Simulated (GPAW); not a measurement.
# TbTl (Pm-3m) in GPAW: convergence with k mesh

Aim: find how far k mesh must go before the results for TbTl settle, at PBE. This setting moves, with any that are tied to it; all else stays.

Program: GPAW 26.7.0. These are calculated values, not measurements. Logs are shortened: lines on timing, memory, paths and dates and some standing lists are left out, and cuts for length are marked. The log counts tension as positive stress, the text compression.

## 1. The structure

Symmetry: Pm-3m, No. 221, cubic system. The conventional cell has a = 3.760 Å, b = 3.760 Å, c = 3.760 Å, α = 90.00°, β = 90.00°, γ = 90.00°. Tl (site symmetry m-3m) has 8 Tb at 3.26 Å as nearest neighbours. Tb (site symmetry m-3m) has 8 Tl at 3.26 Å as nearest neighbours.

## 2. With k mesh 2 × 2 × 2

Contents of run.py:

```python
from ase import Atoms
from ase.dft.bandgap import bandgap
from ase.io import write
from ase.units import GPa
from gpaw import GPAW, PW

atoms = Atoms(['Tl', 'Tb'],
              cell=[[3.76, 0.0, 0.0],
                    [0.0, 3.76, 0.0],
                    [0.0, 0.0, 3.76]],
              scaled_positions=[[0.5, 0.5, 0.5],
                                [0.0, 0.0, 0.0]],
              pbc=True)
atoms.set_initial_magnetic_moments([0.0, 6.0])

calc = GPAW(mode=PW(800),
            xc='PBE',
            kpts={'size': (2, 2, 2), 'gamma': True},
            occupations={'name': 'fermi-dirac', 'width': 0.05},
            nbands=30,
            convergence={'density': 1e-05, 'energy': 1e-05},
            maxiter=100,
            txt='gpaw.txt')
atoms.calc = calc
energy = atoms.get_potential_energy()
forces = atoms.get_forces()
stress = atoms.get_stress()
calc.write('gs.gpw')
write('result.traj', atoms)
print(f'Energy: {energy:.6f} eV')
print('Forces (eV/A):')
print(forces.round(4))
print('Stress (GPa):', (stress / GPa).round(3))
print('Moments:', calc.get_magnetic_moments().round(3))
print('Fermi level:', round(calc.get_fermi_level(), 4), 'eV')
print(f'Gap: {bandgap(calc)[0]:.4f} eV, direct: {bandgap(calc, direct=True)[0]:.4f} eV')
```

Potentials or basis: GPAW PAW data sets (gpaw-data 1.2.1), pw.

Started as:

```
$ OMP_NUM_THREADS=1 python run.py
```

gpaw.txt:

```text
__  _  _
 | _ |_)|_||  |
 |__||  | ||/\| - 26.7.0

Input parameters:
  mode=PW(ecut=800.0),
  convergence={'density': 1e-05, 'energy': 1e-05},
  kpts=MonkhorstPack(size=(2, 2, 2), gamma=True),
  maxiter=100,
  nbands=30,
  occupations=Occupations(name='fermi-dirac', width=0.05),
  xc=XC(name='PBE')

Diagonalizing LCAO Hamiltonian
Converting LCAO to pw mode
   .--------.
  /|        |
 * |        |
 | |   Tl   |
 | |        |
 | .--------.
 |/        /
 Tb-------*

Atoms  # Å, Bohr magnetons
|   | symbol |        x |        y |        z |    initial magnetic moments |
|---|--------|----------|----------|----------|-----------------------------|
| 0 |     Tl | 1.880000 | 1.880000 | 1.880000 | ( 0.0000,  0.0000,  0.0000) |
| 1 |     Tb | 0.000000 | 0.000000 | 0.000000 | ( 0.0000,  0.0000,  6.0000) |

Unit cell  # Å
| periodic |        x |        y |        z |  lengths |    angles |
|----------|----------|----------|----------|----------|-----------|
|      yes | 3.760000 | 0.000000 | 0.000000 | 3.760000 | 90.000000 |
|      yes | 0.000000 | 3.760000 | 0.000000 | 3.760000 | 90.000000 |
|      yes | 0.000000 | 0.000000 | 3.760000 | 3.760000 | 90.000000 |

Number of symmetries: 48
Symmetry operations  # r_c * U_cc + t_c -> r_c
|    | kind |            matrix            |
|----|------|------------------------------|
|  0 |  E   |  1, 0, 0,  0, 1, 0,  0, 0, 1 |
|  1 |  σ   |  1, 0, 0,  0, 1, 0,  0, 0,-1 |
|  2 |  σ   |  1, 0, 0,  0, 0, 1,  0, 1, 0 |
|  3 |  C4  |  1, 0, 0,  0, 0, 1,  0,-1, 0 |
|  4 |  C4  |  1, 0, 0,  0, 0,-1,  0, 1, 0 |
|  5 |  σ   |  1, 0, 0,  0, 0,-1,  0,-1, 0 |
|  6 |  σ   |  1, 0, 0,  0,-1, 0,  0, 0, 1 |
|  7 |  C2  |  1, 0, 0,  0,-1, 0,  0, 0,-1 |
|  8 |  σ   |  0, 1, 0,  1, 0, 0,  0, 0, 1 |
|  9 |  C2  |  0, 1, 0,  1, 0, 0,  0, 0,-1 |
| 10 |  C3  |  0, 1, 0,  0, 0, 1,  1, 0, 0 |
| 11 |  S6  |  0, 1, 0,  0, 0, 1, -1, 0, 0 |
| 12 |  S6  |  0, 1, 0,  0, 0,-1,  1, 0, 0 |
| 13 |  C3  |  0, 1, 0,  0, 0,-1, -1, 0, 0 |
| 14 |  C4  |  0, 1, 0, -1, 0, 0,  0, 0, 1 |
| 15 |  S4  |  0, 1, 0, -1, 0, 0,  0, 0,-1 |
| 16 |  C3  |  0, 0, 1,  1, 0, 0,  0, 1, 0 |
| 17 |  S6  |  0, 0, 1,  1, 0, 0,  0,-1, 0 |
| 18 |  σ   |  0, 0, 1,  0, 1, 0,  1, 0, 0 |
| 19 |  C4  |  0, 0, 1,  0, 1, 0, -1, 0, 0 |
| 20 |  C2  |  0, 0, 1,  0,-1, 0,  1, 0, 0 |
| 21 |  S4  |  0, 0, 1,  0,-1, 0, -1, 0, 0 |
| 22 |  S6  |  0, 0, 1, -1, 0, 0,  0, 1, 0 |
| 23 |  C3  |  0, 0, 1, -1, 0, 0,  0,-1, 0 |
| 24 |  S6  |  0, 0,-1,  1, 0, 0,  0, 1, 0 |
| 25 |  C3  |  0, 0,-1,  1, 0, 0,  0,-1, 0 |
| 26 |  C4  |  0, 0,-1,  0, 1, 0,  1, 0, 0 |
| 27 |  σ   |  0, 0,-1,  0, 1, 0, -1, 0, 0 |
| 28 |  S4  |  0, 0,-1,  0,-1, 0,  1, 0, 0 |
| 29 |  C2  |  0, 0,-1,  0,-1, 0, -1, 0, 0 |
| 30 |  C3  |  0, 0,-1, -1, 0, 0,  0, 1, 0 |
| 31 |  S6  |  0, 0,-1, -1, 0, 0,  0,-1, 0 |
| 32 |  C4  |  0,-1, 0,  1, 0, 0,  0, 0, 1 |
| 33 |  S4  |  0,-1, 0,  1, 0, 0,  0, 0,-1 |
| 34 |  S6  |  0,-1, 0,  0, 0, 1,  1, 0, 0 |
| 35 |  C3  |  0,-1, 0,  0, 0, 1, -1, 0, 0 |
| 36 |  C3  |  0,-1, 0,  0, 0,-1,  1, 0, 0 |
| 37 |  S6  |  0,-1, 0,  0, 0,-1, -1, 0, 0 |
| 38 |  σ   |  0,-1, 0, -1, 0, 0,  0, 0, 1 |
| 39 |  C2  |  0,-1, 0, -1, 0, 0,  0, 0,-1 |
| 40 |  σ   | -1, 0, 0,  0, 1, 0,  0, 0, 1 |
| 41 |  C2  | -1, 0, 0,  0, 1, 0,  0, 0,-1 |
| 42 |  C2  | -1, 0, 0,  0, 0, 1,  0, 1, 0 |
| 43 |  S4  | -1, 0, 0,  0, 0, 1,  0,-1, 0 |
| 44 |  S4  | -1, 0, 0,  0, 0,-1,  0, 1, 0 |
| 45 |  C2  | -1, 0, 0,  0, 0,-1,  0,-1, 0 |
| 46 |  C2  | -1, 0, 0,  0,-1, 0,  0, 0, 1 |
| 47 |  i   | -1, 0, 0,  0,-1, 0,  0, 0,-1 |

BZ-sampling:
  Number of BZ points: 8
  Number of IBZ points: 4

  Monkhorst-Pack size: [2, 2, 2]
  Monkhorst-Pack shift: [0.25, 0.25, 0.25]

K-points  # in reciprocal-cell coordinates
|   |                                coordinates |     weight |
|---|--------------------------------------------|------------|
| 0 | (  0.00000000,   0.00000000,   0.00000000) | 0.12500000 |
| 1 | (  0.50000000,   0.00000000,   0.00000000) | 0.37500000 |
| 2 | (  0.50000000,   0.50000000,   0.00000000) | 0.37500000 |
| 3 | (  0.50000000,   0.50000000,   0.50000000) | 0.12500000 |

Plane wave coefficients: 2800
Cutoff: 800.0 eV

Spin-components: 2 (collinear spins)
Bands:           30
Projectors:      14
Spin-degeneracy: 1
Datatype:        complex128

Parallelization:
  kpt:    1
  domain: 1
  band:   1

Density:
  Valence electrons: 32.0
  Components: 2
  Grid points: [25 25 25]
  Charge: 0.0  # |e|

Potential:
  Grid points: [25 25 25]

species:
  Tl:
    name:    Thallium
    Z:       81.0
    valence: 13
    core:    68
    charge:  0.0  # [|e|]
    compensation charges:
      type: gauss
      rc: 0.38  # [Å]
      lmax: 2
    cutoffs:
      filter: 2.11  # [Å]
      core: 2.55  # [Å]
    projectors
    | kind |    occ | energy [eV] | rcut [Å] |
    |------|--------|-------------|----------|
    |   6s |  2.000 |      -9.493 |    1.212 |
    |   6p |  1.000 |      -2.379 |    1.270 |
    |   5d | 10.000 |     -15.517 |    1.191 |
    |    s |        |      17.718 |    1.212 |
    |    p |        |      24.832 |    1.270 |
    |    d |        |      11.695 |    1.191 |

    Using partial waves for Tl as LCAO basis

  Tb:
    name:    Terbium
    Z:       65.0
    valence: 19
    core:    46
    charge:  0.0  # [|e|]
    compensation charges:
      type: gauss
      rc: 0.35  # [Å]
      lmax: 2
    cutoffs:
      filter: 1.17  # [Å]
      core: 1.82  # [Å]
    projectors
    | kind |    occ | energy [eV] | rcut [Å] |
    |------|--------|-------------|----------|
    |   5s |  2.000 |     -47.485 |    1.164 |
    |   6s |  2.000 |      -3.705 |    1.164 |
    |   5p |  6.000 |     -24.831 |    1.164 |
    |   6p |  0.000 |      -1.172 |    1.164 |
    |   5d |  0.000 |      -1.301 |    1.164 |
    |   4f |  9.000 |      -3.024 |    1.164 |
    |    d |        |      25.911 |    1.164 |
    |    f |        |      24.187 |    1.164 |

    Using partial waves for Tb as LCAO basis

Reference energy: -868660.226889  # eV

eigensolver:
  PPCG
  Converge bands: occupied
  niter=2

density mixing:
  MSR1-Mixer
  Pratt-step length: 0.05
  Maximum mixing coefficient: 0.75
  Old densities: 10
  SVD Regularization: 0.005
  Good broyden scale: 1.0
  Trust region scale: 1.0
  Backstep threshold: 4.0
  History deletion threshold: 6.0
  Fourier metric: weight=20.0, sigma=0.015

occupation numbers:
  Fermi-Dirac:
    width: 0.0500  # eV

poisson solver:
  ecut: 6400.0  # eV

xc functional:
[... 7 lines left out ...]

SCF iterations
|iter     | |      energy | eigst |  dens |  magmom |
|---------|-|-------------|-------|-------|---------|
|iter:   1| |  -19.474552 | +0.12 |       |  +5.8327|
|iter:   2| |  -11.603135 | -1.04 | -0.53 |  +5.6665|
|iter:   3| |  -11.551534 | -2.04 | -1.12 |  +5.6309|
|iter:   4| |  -11.410548 | -2.13 | -0.97 |  +5.7575|
|iter:   5| |  -11.312128 | -2.31 | -1.21 |  +5.8716|
|iter:   6| |  -11.303454 | -2.39 | -1.19 |  +6.1431|
|iter:   7| |  -11.345982 | -2.47 | -1.47 |  +6.4440|
|iter:   8| |  -11.379558 | -3.03 | -1.84 |  +6.6792|
|iter:   9| |  -11.385162 | -4.78 | -2.00 |  +6.7155|
|iter:  10| |  -11.398370 | -4.09 | -1.99 |  +6.8236|
|iter:  11| |  -11.399386 | -4.79 | -2.07 |  +6.8499|
|iter:  12| |  -11.397344 | -3.42 | -2.20 |  +6.9097|
|iter:  13| |  -11.398405 | -3.72 | -1.60 |  +6.8744|
|iter:  14| |  -11.398288 | -4.74 | -2.58 |  +6.9052|
|iter:  15| |  -11.398653 | -5.92 | -2.85 |  +6.8990|
|iter:  16| |  -11.398803 | -6.64 | -3.61 |  +6.8963|
|iter:  17| |  -11.398876c| -7.45c| -3.88 |  +6.8967|
|iter:  18| |  -11.398912c| -7.70c| -4.05 |  +6.8974|
|iter:  19| |  -11.398915c| -7.98c| -4.82 |  +6.8974|
|iter:  20| |  -11.398922c| -8.25c| -4.88 |  +6.8973|
|iter:  21| |  -11.398927c| -8.17c| -5.12c|  +6.8973|

Converged in 21 steps
Energy contributions relative to reference atoms: (reference = -868660.226889)

Energy contributions:
  Kinetic:         -57.223942
  Coulomb:          51.803358
  Zero:              1.737905
  External:          0.000000
  Xc:               -7.661500
  Entropy:          -0.109495
  Spinorbit:         0.000000
  ----------------------------
  Free energy:     -11.453675
  Extrapolated:    -11.398927

dipole moment: (-20.424379, -20.424379, -20.424379)  # |e|*Ang

Total magnetic moment: (0.000000, 0.000000, 6.897280)

Local magnetic moments
|        x |        y |        z |
|----------|----------|----------|
| 0.000000 | 0.000000 | 0.020314 |  # Tl   0
| 0.000000 | 0.000000 | 6.016729 |  # Tb   1

Fermi level: 9.277
Eigenvalues  # (at kpt = [0.000, 0.000, 0.000])
| band index |      eig [eV] | occ [0-1] |      eig [eV] | occ [0-1] |
|------------|---------------|-----------|---------------|-----------|
|          0 |       -36.974 |     1.000 |       -34.198 |     1.000 |
|        ... |               |           |               |           |
|          7 |        -1.881 |     1.000 |        -1.866 |     1.000 |
|          8 |        -1.881 |     1.000 |        -1.866 |     1.000 |
|          9 |         0.519 |     1.000 |         0.865 |     1.000 |
|         10 |         4.745 |     1.000 |         9.306 |     0.358 |
|         11 |         4.745 |     1.000 |         9.319 |     0.301 |
|         12 |         4.745 |     1.000 |         9.319 |     0.301 |
|         13 |         4.937 |     1.000 |         9.319 |     0.301 |
|         14 |         4.937 |     1.000 |         9.387 |     0.099 |
|         15 |         4.937 |     1.000 |         9.387 |     0.099 |
|         16 |         5.281 |     1.000 |         9.387 |     0.099 |
|         17 |         9.055 |     0.988 |        10.637 |     0.000 |
|         18 |         9.055 |     0.988 |        10.637 |     0.000 |
|         19 |        12.893 |     0.000 |        13.329 |     0.000 |
|         20 |        12.893 |     0.000 |        13.329 |     0.000 |
|         21 |        12.893 |     0.000 |        13.329 |     0.000 |
|        ... |               |           |               |           |
|         29 |        21.425 |     0.000 |        22.194 |     0.000 |

No gap
No difference between direct/indirect transitions

Forces  # eV/Ang
|        x |        y |        z |
|----------|----------|----------|
|  0.00000 |  0.00000 |  0.00000 |  # Tl   0
| -0.00000 | -0.00000 | -0.00000 |  # Tb   1

Stress tensor  # eV/Ang^3
|         x |         y |         z |
|-----------|-----------|-----------|
| -0.016297 |  0.000000 |  0.000000 |
|  0.000000 | -0.016297 |  0.000000 |
|  0.000000 |  0.000000 | -0.016297 |

# Writing to gs.gpw (mode='')
```

Run time: 17 s. Hardware: 1 thread of Intel Xeon 6975P-C (Granite Rapids), shared host; peak memory 0.2 GiB.

What came out:

```yaml
Free_energy: -11.4537 eV
Pressure: 2.6 GPa
Band_gap_on_the_k_mesh: none (metal or under the smearing width)
Net_moment: 6.90 μB per cell
Site_moments: Tl +0.02; Tb +6.02 μB
```

## 3. With k mesh 3 × 3 × 3

Edit run.py of step 2 so:

```diff
@@ -17,3 +17,3 @@
             xc='PBE',
-            kpts={'size': (2, 2, 2), 'gamma': True},
+            kpts={'size': (3, 3, 3), 'gamma': True},
             occupations={'name': 'fermi-dirac', 'width': 0.05},
```

Potentials or basis: GPAW PAW data sets (gpaw-data 1.2.1), pw.

Started as:

```
$ OMP_NUM_THREADS=1 python run.py
```

It took 16 s on 1 thread of Intel Xeon 6975P-C (Granite Rapids), shared host; peak memory 0.2 GiB.

What came out:

```yaml
Free_energy: -10.9242 eV
Pressure: 3.2 GPa
Band_gap_on_the_k_mesh: none (metal or under the smearing width)
Net_moment: 5.93 μB per cell
Site_moments: Tl -0.04; Tb +5.75 μB
```

## 4. With k mesh 4 × 4 × 4

Edit run.py of step 3 so:

```diff
@@ -17,3 +17,3 @@
             xc='PBE',
-            kpts={'size': (3, 3, 3), 'gamma': True},
+            kpts={'size': (4, 4, 4), 'gamma': True},
             occupations={'name': 'fermi-dirac', 'width': 0.05},
```

Started as:

```
$ OMP_NUM_THREADS=1 python run.py
```

Run time: 25 s. Hardware: 1 thread of Intel Xeon 6975P-C (Granite Rapids), shared host; peak memory 0.22 GiB.

Results (log left out):

```yaml
Free_energy: -10.7603 eV
Pressure: 3.9 GPa
Band_gap_on_the_k_mesh: none (metal or under the smearing width)
Net_moment: 6.14 μB per cell
Site_moments: Tl +0.01; Tb +5.77 μB
```

## 5. With k mesh 5 × 5 × 5

Edit run.py of step 4 so:

```diff
@@ -17,3 +17,3 @@
             xc='PBE',
-            kpts={'size': (4, 4, 4), 'gamma': True},
+            kpts={'size': (5, 5, 5), 'gamma': True},
             occupations={'name': 'fermi-dirac', 'width': 0.05},
```

Started as:

```
$ OMP_NUM_THREADS=1 python run.py
```

Wall time 26 s (1 thread of Intel Xeon 6975P-C (Granite Rapids), shared host); peak memory 0.22 GiB.

It converged, with:

```yaml
Free_energy: -10.7675 eV
Pressure: 3.6 GPa
Band_gap_on_the_k_mesh: none (metal or under the smearing width)
Net_moment: 6.17 μB per cell
Site_moments: Tl +0.01; Tb +5.78 μB
```

## 6. With k mesh 6 × 6 × 6

Edit run.py of step 5 so:

```diff
@@ -17,3 +17,3 @@
             xc='PBE',
-            kpts={'size': (5, 5, 5), 'gamma': True},
+            kpts={'size': (6, 6, 6), 'gamma': True},
             occupations={'name': 'fermi-dirac', 'width': 0.05},
```

Potentials or basis: GPAW PAW data sets (gpaw-data 1.2.1), pw.

Started as:

```
$ OMP_NUM_THREADS=1 python run.py
```

Run time: 44 s. Hardware: 1 thread of Intel Xeon 6975P-C (Granite Rapids), shared host; peak memory 0.25 GiB.

It converged, with:

| Property | Result |
| --- | --- |
| Free energy | -10.7482 eV |
| Pressure | 3.5 GPa |
| Band gap on the k mesh | none (metal or under the smearing width) |
| Net moment | 6.06 μB per cell |
| Site moments | Tl -0.01; Tb +5.75 μB |

## 7. With k mesh 7 × 7 × 7

Edit run.py of step 6 so:

```diff
@@ -17,3 +17,3 @@
             xc='PBE',
-            kpts={'size': (6, 6, 6), 'gamma': True},
+            kpts={'size': (7, 7, 7), 'gamma': True},
             occupations={'name': 'fermi-dirac', 'width': 0.05},
```

Started as:

```
$ OMP_NUM_THREADS=1 python run.py
```

It took 45 s on 1 thread of Intel Xeon 6975P-C (Granite Rapids), shared host; peak memory 0.25 GiB.

Results (log left out):

- Free energy: -10.7615 eV
- Pressure: 3.4 GPa
- Band gap on the k mesh: none (metal or under the smearing width)
- Net moment: 6.03 μB per cell
- Site moments: Tl -0.01; Tb +5.74 μB

## 8. With k mesh 8 × 8 × 8

Edit run.py of step 7 so:

```diff
@@ -17,3 +17,3 @@
             xc='PBE',
-            kpts={'size': (7, 7, 7), 'gamma': True},
+            kpts={'size': (8, 8, 8), 'gamma': True},
             occupations={'name': 'fermi-dirac', 'width': 0.05},
```

Started as:

```
$ OMP_NUM_THREADS=1 python run.py
```

It took 77 s on 1 thread of Intel Xeon 6975P-C (Granite Rapids), shared host; peak memory 0.3 GiB.

Results (log left out):

- Free energy: -10.7788 eV
- Pressure: 3.6 GPa
- Band gap on the k mesh: none (metal or under the smearing width)
- Net moment: 6.06 μB per cell
- Site moments: Tl -0.01; Tb +5.75 μB

## 9. With k mesh 10 × 10 × 10

Edit run.py of step 8 so:

```diff
@@ -17,3 +17,3 @@
             xc='PBE',
-            kpts={'size': (8, 8, 8), 'gamma': True},
+            kpts={'size': (10, 10, 10), 'gamma': True},
             occupations={'name': 'fermi-dirac', 'width': 0.05},
```

Potentials or basis: GPAW PAW data sets (gpaw-data 1.2.1), pw.

Started as:

```
$ OMP_NUM_THREADS=1 python run.py
```

It took 2 min on 1 thread of Intel Xeon 6975P-C (Granite Rapids), shared host; peak memory 0.37 GiB.

Results (log left out):

| Item | Value |
| --- | --- |
| Free energy | -10.7694 eV |
| Pressure | 3.5 GPa |
| Band gap on the k mesh | none (metal or under the smearing width) |
| Net moment | 6.04 μB per cell |
| Site moments | Tl -0.01; Tb +5.75 μB |

## 10. Result

| k mesh | energy less the tightest run, at zero smearing (meV/atom) | pressure (GPa) | largest site moment (μB) | SCF cycles | CPU time (s) | peak memory (GiB) |
| --- | --- | --- | --- | --- | --- | --- |
| 2 × 2 × 2 | -344.66 | 2.61 | 6.02 | 21 | 17 | 0.2 |
| 3 × 3 × 3 | -74.14 | 3.18 | 5.75 | 20 | 16 | 0.2 |
| 4 × 4 × 4 | 4.86 | 3.92 | 5.77 | 17 | 25 | 0.22 |
| 5 × 5 × 5 | -0.11 | 3.56 | 5.78 | 17 | 26 | 0.22 |
| 6 × 6 × 6 | 9.56 | 3.55 | 5.75 | 17 | 44 | 0.25 |
| 7 × 7 × 7 | 3.38 | 3.45 | 5.74 | 17 | 45 | 0.25 |
| 8 × 8 × 8 | -5.02 | 3.55 | 5.75 | 17 | 77 | 0.3 |
| 10 × 10 × 10 | 0.00 | 3.52 | 5.75 | 17 | 120 | 0.37 |

Against the tightest run, the pressure stays within 0.1 GPa from 5 × 5 × 5 on; the largest site moment stays within 0.02 μB from 6 × 6 × 6 on. Not settled before the last step: the energy (to 1 meV/atom). Meshes of other sizes hit other points, so gaps and Fermi surfaces needn't settle smoothly. The tightest run that finished is the yardstick and may itself not be fully converged.

Caveats: one-centre terms of the f shell are cut off; the magnetic or orbital state may not be the lowest; without U or exact exchange the f levels are misplaced, which can close gaps and shift moments and volumes.
